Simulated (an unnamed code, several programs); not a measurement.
A 3-atom cell of Rb2O (R-3m) from a materials database, relaxed with r2SCAN in the unnamed code (plane waves, PAW): it is trigonal, R-3m (No. 166); a = 4.766 Å, c = 11.715 Å in the conventional setting, 25.61 Å³ an atom. Rb has 4 O at 2.92–2.93 Å; O has 8 Rb at 2.92–2.93 Å. The cell was then scaled with its shape and fractional coordinates held, which makes it stiffer than a relaxed compression. The values are computed, spin-unpolarised, and not measurements.

```
V (Å³/atom)  E (meV/atom)
     24.071          9.13
     25.607          0.00
     26.375          1.87
     27.144          7.15
```

(1) Pass a cubic E = c₀ + c₁u + c₂u² + c₃u³, with u = V − 25.799 Å³, through these points.

(2) Where is the minimum, and what bulk modulus follows?

(3) Predict the energy and the pressure at the withheld volume, 24.839 Å³.

## Answers

(1) c₀ = 0.11, c₁ = +1.228, c₂ = 3.307, c₃ = -0.2453 (meV and Å³).

(2) dE/du = 0 at u = -0.182, so V₀ = 25.62 Å³. B = V₀ d²E/dV² = 25.62 × (2c₂ + 6c₃u) = 25.62 × 6.882 = 176 meV/Å³, and 1 meV/Å³ is 0.16022 GPa: 28 GPa. A third-order Birch-Murnaghan fit to all five points gives 25.61 Å³ and 28 GPa.

(3) With u = -0.960: E ≈ 2.20 meV and P = −dE/dV ≈ +0.93 GPa. The run gives 2.17 meV and, from its stress, +0.92 GPa.

Run times: 5 of the runs behind this (r2SCAN single point; inputs of 3 atoms) took 3.6 to 3.8 s of wall time each (median 3.7 s), on 2 threads of Arm Neoverse V1. Launch command: `dft run input.yaml --threads 2 --pin off --max-ram 2764MiB --backend cpu --events-out ev --progress --plain --runs-dir out`. The hosts were shared with other jobs. The unnamed code was a development build.
